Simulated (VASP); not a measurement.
Wanted: the native input for a VASP 6.6.1 run.

| Property | Result |
| --- | --- |
| Task | single point |
| Functional | PBEsol |
| Potentials or basis | VASP PAW PBE potentials, release 64 (Rb_sv, Cl) |
| Cutoff | 520 eV |
| k mesh | 6 × 6 × 6 |
| Occupations | gaussian, width 0.01 eV |
| Spin | no spin polarisation |
| Dipole correction | no |
| Further INCAR settings | ALGO = Normal; EDIFF = 1e-07; NBANDS = 15 |

The structure of RbCl lies in POSCAR:

```
RbCl
1.0
    3.8867410062      0.0000000000      0.0000000000
    0.0000000000      3.8867410062      0.0000000000
    0.0000000000      0.0000000000      3.8867410062
Rb Cl
1 1
Direct
    0.0000000000      0.0000000000      0.0000000000
    0.5000000000      0.5000000000      0.5000000000
```

Measurements of this composition are mostly on another form, of space group No. 225.

The cell isn't the ideal one: cell and atoms relaxed tightly for response.

One way to write it, as run:

INCAR

```
SYSTEM = RbCl
ALGO = Normal
EDIFF = 1E-7
ENCUT = 520
GGA = PS
ISIF = 2
ISMEAR = 0
LASPH = .True.
LCHARG = .False.
LREAL = .False.
LWAVE = .False.
NBANDS = 15
NELM = 60
PREC = Accurate
SIGMA = 0.01
```

KPOINTS

```
k-points
0
Gamma
  6 6 6
  0 0 0
```

Potentials or basis: VASP PAW PBE potentials, release 64 (Rb_sv, Cl).

Run with:

```console
$ cat potpaw_PBE.64/Rb_sv/POTCAR potpaw_PBE.64/Cl/POTCAR > POTCAR
$ mpirun -np 1 vasp_std > vasp.out
```

It gave:

The pressure is 0.0 GPa. The band gap on the k mesh is 4.94 eV, indirect (least direct gap 5.03 eV).

Caveat: the PAW data sets were made with another functional, which shifts forces and pressure a little.

Wall time 19 s on 1 thread of Intel(R) Xeon(R) Platinum 8375C CPU @ 2.90GHz (Ice Lake), with other jobs on the host, peak memory 0.17 GiB.
